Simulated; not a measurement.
Input file:

```yaml
crystal:
  lattice:
    - [5.4700937548, 0.0, 0.0]
    - [0.0, 5.4700937548, 0.0]
    - [0.0, 0.0, 21.5907866494]
  atoms:
    - { symbol: Si, position: [0.25, 0.25, 0.0231580261] }
    - { symbol: Si, position: [-0.25, 0.75, 0.0231580261] }
    - { symbol: Si, position: [-0.5, 0.5, 0.0864963129] }
    - { symbol: Si, position: [0.0, 0.0, 0.0864963129] }
    - { symbol: Si, position: [-0.25, 0.25, 0.1498345998] }
    - { symbol: Si, position: [-0.75, 0.75, 0.1498345998] }
    - { symbol: Si, position: [-1.0, 0.5, 0.2131728867] }
    - { symbol: Si, position: [-0.5, 0.0, 0.2131728867] }
    - { symbol: Si, position: [-0.75, 0.25, 0.2765111736] }
    - { symbol: Si, position: [-1.25, 0.75, 0.2765111736] }
    - { symbol: Si, position: [-1.5, 0.5, 0.3398494605] }
    - { symbol: Si, position: [-1.0, 0.0, 0.3398494605] }
    - { symbol: O, position: [-1.0, 0.0, 0.4246078359] }
    - { symbol: O, position: [-1.1566282515, -0.6534290473, 0.4914260006] }
    - { symbol: O, position: [-0.6566292377, -0.153426306, 0.4914277126] }
    - { symbol: Hf, position: [-1.426652359, -0.427525445, 0.5218928973] }
    - { symbol: Hf, position: [-0.9266557461, 0.072474555, 0.5218945801] }
    - { symbol: O, position: [-1.1966798536, -0.1534290473, 0.5523614768] }
    - { symbol: O, position: [-1.6966788673, -0.653426306, 0.5523597648] }
    - { symbol: O, position: [-1.353308105, -0.5, 0.6191796415] }
    - { symbol: O, position: [-0.8533090913, -2.7413e-06, 0.6191813535] }
    - { symbol: Hf, position: [-1.1233355996, -0.2259036023, 0.649648221] }
    - { symbol: Hf, position: [-1.6233322125, -0.7259036023, 0.6496465382] }
    - { symbol: O, position: [-1.3933597071, 0.0, 0.6801151177] }
    - { symbol: O, position: [-1.8933587209, -0.5000027413, 0.6801134057] }
    - { symbol: O, position: [-1.5499879586, -0.6534290473, 0.7469332824] }
    - { symbol: O, position: [-1.0499889449, -0.153426306, 0.7469349944] }
    - { symbol: Hf, position: [-1.8200120661, -0.427525445, 0.7774001791] }
    - { symbol: Hf, position: [-1.3200154532, 0.072474555, 0.7774018619] }
    - { symbol: O, position: [-1.5900395607, -0.1534290473, 0.8078687586] }
    - { symbol: O, position: [-2.0900385744, -0.653426306, 0.8078670466] }
    - { symbol: O, position: [-1.7466678122, -0.5, 0.8746869233] }
    - { symbol: O, position: [-1.2466687984, -2.7413e-06, 0.8746886353] }
    - { symbol: Hf, position: [-1.5166953068, -0.2259036023, 0.9051555028] }
    - { symbol: Hf, position: [-2.0166919197, -0.7259036023, 0.90515382] }
    - { symbol: O, position: [-2.286718428, -0.5000027413, 0.9356206875] }
basis:
  ecutwfc: 420
kpoints:
  mp_grid: { grid: [5, 5, 1] }
hamiltonian:
  xc: pbe
scf:
  occupations: { method: gaussian, width: 0.05 }
output:
  forces: true
  stress: true
  eigenvalues: true
  populations: true
  write_density: true
  write_potential: true
  elf: true
  volumetric_format: npy
relax:
  adjacent_minimum: "off"
  f_tol: 0.02
  max_steps: 70
  cell: { fix: [a, b, gamma, alpha, beta], stress_tol: 0.15 }
```

Command:
```bash
dft run input.yaml --threads 8 --pin off --max-ram 20480MiB --backend cpu --events-out ev --progress --plain --runs-dir out
```

Level of theory: DFT PBE, scalar-relativistic, plane waves, PAW.

Part of what the program printed, abridged (final results; tables in files aren't shown):

```
SCF 32 converged in 4 iterations: F = -142514.885948 eV  dr2 = 2.96e-9
SCF converged after 4 iterations
Free energy (F): -142514.885948 eV
Harris-Foulkes:  -142514.885948 eV  (|F-HF|=1.54e-9)
Internal energy: -142514.885948 eV  (E = F + TS)
E sigma→0 (E₀):  -142514.885948 eV
Fermi energy:    8.763255 eV
--- Per-component energies (eV) ---
  E_band       = -1842.289068
  E_kinetic    = 6637.665144
  E_local      = -189340.536911  (includes V_loc(G=0)·N_el)
  E_nonlocal   = -8865.911700
  E_hartree    = 91557.037120
  E_xc         = -4232.883422
  E_vxc        = -4182.454496  (∫ρ·V_xc dr)
  E_paw        = -64100.206177  (= ΣΔE_a)
  E_vpaw       = 10794.837846  (= ΣTr[D̂ρ^β])
  E_aug_tail   = 0.039508  (compensation charges beyond the density's cutoff)
  E_ewald      = 25829.910489
  E_smearing   =  0.000000  (= −TS)
--- Forces (eV/Å), atoms counted from 1 ---
  atom   1  Si     0.00551242    -0.00643971     0.01409127
  atom   2  Si    -0.00210198     0.00218256     0.00387371
  atom   3  Si    -0.00044946    -0.00061635    -0.00105021
  atom   4  Si     0.00094155    -0.00258007    -0.00162309
  atom   5  Si     0.00070732     0.00393150     0.00111005
  atom   6  Si    -0.00215532    -0.00072750    -0.00061164
  atom   7  Si     0.00461741     0.00195297    -0.00091772
  atom   8  Si    -0.00071542    -0.00261640     0.00032834
  atom   9  Si     0.00141329     0.00442990     0.00580658
  atom  10  Si    -0.00237277    -0.00442546     0.00867091
  atom  11  Si    -0.00455626     0.00120939    -0.00117663
  atom  12  Si    -0.00409013     0.00897675    -0.01872333
  atom  13  O      0.00345608    -0.00484271    -0.00164129
  atom  14  O      0.00262890    -0.01067613    -0.01144680
  atom  15  O      0.00556600    -0.00242854    -0.00782279
  atom  16  Hf    -0.00157718    -0.00191873     0.00277709
  atom  17  Hf     0.00249279     0.01075083     0.00206753
  atom  18  O     -0.00652781     0.00172358     0.01424170
  atom  19  O     -0.00397857    -0.00679797    -0.00313565
  atom  20  O      0.00078838     0.00619200    -0.00354966
  atom  21  O     -0.00021212     0.00123618    -0.01003476
  atom  22  Hf    -0.00255146    -0.00541150     0.01019919
  atom  23  Hf     0.00680683     0.00381586     0.00312179
  atom  24  O     -0.00300706     0.00102464     0.00991093
  atom  25  O     -0.00230599     0.00303227     0.00584957
  atom  26  O      0.00098609    -0.00274705    -0.00473071
  atom  27  O      0.00447002    -0.00466792    -0.00094152
  atom  28  Hf     0.00002084    -0.00095321    -0.00631883
  atom  29  Hf    -0.00027755     0.00372338    -0.01050183
  atom  30  O     -0.00071947    -0.00117585     0.01352226
  atom  31  O     -0.00344654    -0.00058858     0.00106781
  atom  32  O      0.00229942    -0.00039016    -0.00241835
  atom  33  O     -0.00064057     0.00318137     0.00039168
  atom  34  Hf     0.00132332     0.00034793    -0.00939404
  atom  35  Hf    -0.00310954     0.00407647    -0.00622628
  atom  36  O      0.00074670    -0.00177805     0.00523260
--- Stress (GPa, compression-positive) ---
       -1.221960       0.730936      -0.025932
        0.730936      -1.360075       1.125959
       -0.025932       1.125958       0.032190
  P = ⅓ Tr σ = -0.8499 GPa (-8.499 kbar)
--- Band table (eV; the first three rows and the last of 13) ---
  k-point 0: bands = ["-53.5831", "-53.5458", "-53.4163", "-53.4065", "-52.9185", "-52.7990", "-52.5230", "-52.4797", "-22.6805", "-22.5441", "-22.4616", "-22.4137", "-22.3482", "-22.3319", "-22.3124", "-22.2149", "-22.1965", "-22.1623", "-22.1324", "-22.0925", "-21.8290", "-21.7578", "-21.7266", "-21.6900", "-21.5890", "-21.5806", "-21.3478", "-21.3077", "-21.2687", "-21.2379", "-21.1346", "-21.0714", "-10.5107", "-9.9754", "-9.8526", "-9.7273", "-9.5128", "-9.3532", "-9.3057", "-9.2850", "-9.1576", "-8.9024", "-8.8532", "-8.6930", "-8.4568", "-8.1385", "-7.7203", "-6.9633", "-3.5040", "-3.4813", "-3.4719", "-3.4597", "-3.4498", "-3.4439", "-3.4423", "-3.4301", "-3.4241", "-3.4134", "-3.404 ...
  k-point 1: bands = ["-53.5831", "-53.5458", "-53.4162", "-53.4066", "-52.9185", "-52.7991", "-52.5229", "-52.4797", "-22.6786", "-22.5291", "-22.4567", "-22.4168", "-22.3525", "-22.3238", "-22.3156", "-22.2135", "-22.2056", "-22.1603", "-22.1387", "-22.1039", "-21.8166", "-21.7525", "-21.7231", "-21.6863", "-21.6070", "-21.5894", "-21.3462", "-21.3073", "-21.2642", "-21.2243", "-21.1427", "-21.0855", "-10.4137", "-9.9104", "-9.8144", "-9.6904", "-9.5640", "-9.4062", "-9.3012", "-9.2776", "-9.1146", "-9.0182", "-8.8547", "-8.6808", "-8.5290", "-8.1625", "-7.6568", "-7.0436", "-3.5034", "-3.4817", "-3.4708", "-3.4603", "-3.4497", "-3.4469", "-3.4391", "-3.4300", "-3.4248", "-3.4141", "-3.406 ...
  k-point 2: bands = ["-53.5830", "-53.5459", "-53.4160", "-53.4068", "-52.9185", "-52.7991", "-52.5229", "-52.4798", "-22.6755", "-22.4938", "-22.4551", "-22.4170", "-22.3814", "-22.3188", "-22.2873", "-22.2374", "-22.1997", "-22.1684", "-22.1448", "-22.1222", "-21.7927", "-21.7442", "-21.7118", "-21.6781", "-21.6429", "-21.6082", "-21.3437", "-21.3064", "-21.2551", "-21.1936", "-21.1572", "-21.1178", "-10.1564", "-9.8400", "-9.8169", "-9.6595", "-9.5808", "-9.4825", "-9.3525", "-9.2412", "-9.1508", "-8.9895", "-8.9227", "-8.7747", "-8.5774", "-8.2146", "-7.4858", "-7.2417", "-3.5025", "-3.4822", "-3.4684", "-3.4617", "-3.4505", "-3.4481", "-3.4366", "-3.4300", "-3.4253", "-3.4155", "-3.409 ...
  k-point 12: bands = ["-53.5830", "-53.5459", "-53.4160", "-53.4068", "-52.9185", "-52.7991", "-52.5229", "-52.4798", "-22.6760", "-22.5339", "-22.4569", "-22.4236", "-22.3496", "-22.3164", "-22.2771", "-22.2572", "-22.1819", "-22.1646", "-22.1364", "-22.1258", "-21.8214", "-21.7478", "-21.7109", "-21.6859", "-21.6096", "-21.6019", "-21.3452", "-21.3102", "-21.2686", "-21.1824", "-21.1582", "-21.1077", "-10.2560", "-9.8516", "-9.7967", "-9.7253", "-9.5703", "-9.4529", "-9.2909", "-9.2592", "-9.1250", "-9.0466", "-8.9359", "-8.6956", "-8.5515", "-8.1728", "-7.4813", "-7.2520", "-3.4993", "-3.4811", "-3.4675", "-3.4603", "-3.4498", "-3.4463", "-3.4399", "-3.4333", "-3.4226", "-3.4141", "-3.40 ...
--- Relaxed structure (30 steps of the walk, 29 accepted, 2 SCFs on fresh bases) ---
  F+E_penalty+E_count = -142514.88594776 eV   max|allowed force component| = 1.872e-2 eV/Å   (the final SCF, on the basis selected at the relaxed cell)
  cell:  # Å, volume = 607.2194 Å³
    - [5.4700937548, -2.44464290e-111, 3.40217294e-111]
    - [-2.44464290e-111, 5.4700937548, 2.01708788e-111]
    - [1.34285797e-110, 7.96156630e-111, 20.29346045]
  atoms:
    - { symbol: Si, position: [0.18389256, 0.11348526, 0.03212857] }
    - { symbol: Si, position: [-0.50920777, 0.80107432, 0.03521123] }
    - { symbol: Si, position: [-0.65503302, 0.44670988, 0.09426172] }
    - { symbol: Si, position: [-0.16088205, -0.04108712, 0.09244773] }
    - { symbol: Si, position: [-0.39234467, 0.21123683, 0.16360006] }
    - { symbol: Si, position: [-0.92586032, 0.68910743, 0.15724605] }
    - { symbol: Si, position: [-1.14434287, 0.45071010, 0.23470020] }
    - { symbol: Si, position: [-0.66291613, -0.06180413, 0.22217368] }
    - { symbol: Si, position: [-0.87735331, 0.19828835, 0.29643786] }
    - { symbol: Si, position: [-1.39849263, 0.72532143, 0.29542061] }
    - { symbol: Si, position: [-1.50424060, 0.34667042, 0.33996799] }
    - { symbol: Si, position: [-1.19564834, 0.02239922, 0.36079297] }
    - { symbol: O, position: [-1.12015909, -0.10061511, 0.42946508] }
    - { symbol: O, position: [-1.10947276, -0.60848182, 0.46973184] }
    - { symbol: O, position: [-0.62675079, -0.12422667, 0.47365512] }
    - { symbol: Hf, position: [-1.34724456, -0.35475332, 0.50313489] }
    - { symbol: Hf, position: [-0.88391562, 0.11157747, 0.50461323] }
    - { symbol: O, position: [-1.17034473, -0.07151654, 0.55078336] }
    - { symbol: O, position: [-1.61969294, -0.61557444, 0.53341250] }
    - { symbol: O, position: [-1.26409955, -0.46938121, 0.60533784] }
    - { symbol: O, position: [-0.79217789, 0.04441893, 0.60856984] }
    - { symbol: Hf, position: [-1.05699782, -0.18798318, 0.64206280] }
    - { symbol: Hf, position: [-1.54488739, -0.69044992, 0.63314367] }
    - { symbol: O, position: [-1.34138636, 0.02187380, 0.67816543] }
    - { symbol: O, position: [-1.80010472, -0.45437229, 0.67132918] }
    - { symbol: O, position: [-1.45121304, -0.60086109, 0.74157643] }
    - { symbol: O, position: [-0.98335555, -0.12485063, 0.74636574] }
    - { symbol: Hf, position: [-1.73598079, -0.39500037, 0.77182631] }
    - { symbol: Hf, position: [-1.25765286, 0.10498972, 0.77550299] }
    - { symbol: O, position: [-1.52981303, -0.11351653, 0.81675144] }
    - { symbol: O, position: [-1.99608208, -0.63235314, 0.80461801] }
    - { symbol: O, position: [-1.60844772, -0.53177328, 0.87602290] }
    - { symbol: O, position: [-1.14132347, 0.00663978, 0.87956873] }
    - { symbol: Hf, position: [-1.37721525, -0.26452768, 0.90707439] }
    - { symbol: Hf, position: [-1.91256107, -0.71793946, 0.90404671] }
    - { symbol: O, position: [-2.12014418, -0.47458355, 0.94046389] }
--- Löwdin populations: 36 sites ---
  site symbol q [e]
     0     Si      4.2556
     1     Si      4.1754
     2     Si      3.9349
     3     Si      3.9386
     4     Si      3.9385
     5     Si      3.9190
     6     Si      3.9753
     7     Si      3.9546
     8     Si      4.0093
     9     Si      3.9735
    10     Si      3.8121
    11     Si      3.2878
    12      O      6.7062
    13      O      6.7048
    14      O      6.6981
    15     Hf     24.5360
    16     Hf     24.5361
    17      O      6.6357
    18      O      6.6832
    19      O      6.6692
    20      O      6.6655
    21     Hf     24.5657
    22     Hf     24.5369
    23      O      6.6647
    24      O      6.6574
    25      O      6.6831
    26      O      6.6799
    27     Hf     24.5585
    28     Hf     24.5563
    29      O      6.7055
    30      O      6.6682
    31      O      6.6863
    32      O      6.6786
    33     Hf     24.7149
    34     Hf     24.6680
    35      O      6.5623
  spilling = 0.003989 (of n_electrons = 352.000000)
```

The relaxation met its thresholds.

It took 13 min on 8 threads of Intel(R) Xeon(R) 6975P-C (Granite Rapids) (shared host), peak memory 5.4 GiB.

Spin–orbit coupling is left out, which can shift energies with elements as heavy as these.